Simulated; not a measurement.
The system is YSb.

```
Sb Y
1.0
     0.00000    3.09500    3.09500
     3.09500    0.00000    3.09500
     3.09500    3.09500    0.00000
Sb Y
1 1
Direct
  0.00000 0.00000 0.00000
  0.50000 0.50000 0.50000
```

```yaml
Program: an electronic-structure code
Task: relaxation of cell and atoms
Functional: B3LYP
Potentials_or_basis: built-in PAW
Cutoff: "420 eV (not typed: the program's choice for these potentials)"
k_mesh: 4 × 4 × 4
Occupations: fermi-dirac, width 0.05 eV
Spin: no spin polarisation
```

At the start: volume 29.65 Å³/atom.

Problem. Where does the relaxation end?

Solution. It ends after 5 steps and the volume is 30.75 Å³/atom (+3.7 %); space group Fm-3m (No. 225, to 0.05 Å).

The path:
| step | energy change (eV) | largest force (eV/Å) | volume (Å³) |
| --- | --- | --- | --- |
| 1 | 0.0000 | 0.0000 | 59.29 |
| 2 | -0.0043 | 0.0000 | 63.46 |
| 3 | -0.0157 | 0.0000 | 61.61 |
| 4 | -0.0157 | 0.0000 | 61.51 |
| 5 | -0.0160 | 0.0000 | 61.51 |

Final structure:
```yaml
crystal:
  lattice:
    - [0.00000, 3.13308, 3.13308]
    - [3.13308, 0.00000, 3.13308]
    - [3.13308, 3.13308, 0.00000]
  atoms:
    - { symbol: Sb, position: [0.00000, 0.00000, 0.00000] }
    - { symbol: Y, position: [0.50000, 0.50000, 0.50000] }
```

Caveat: the k mesh is coarse (spacing up to 0.44 Å⁻¹), so the values aren't converged, least of all with exact exchange; the plane-wave basis is chosen anew once the cell has moved, so the energies of steps on either side of that aren't comparable; the PAW data sets come from PBE, with cores solved anew for the run's functional, which leaves a small shift of forces and pressure.

A run of the B3LYP cell relaxation behind this (2 atoms in its input) needed 52 s on 2 threads of Arm Neoverse V1, with a peak memory of 0.84 GiB. Command: `dft run input.yaml --threads 2 --pin off --max-ram 5632MiB --backend cpu --events-out ev --progress --plain --runs-dir out`. The host was shared with other jobs. The program was a development build.
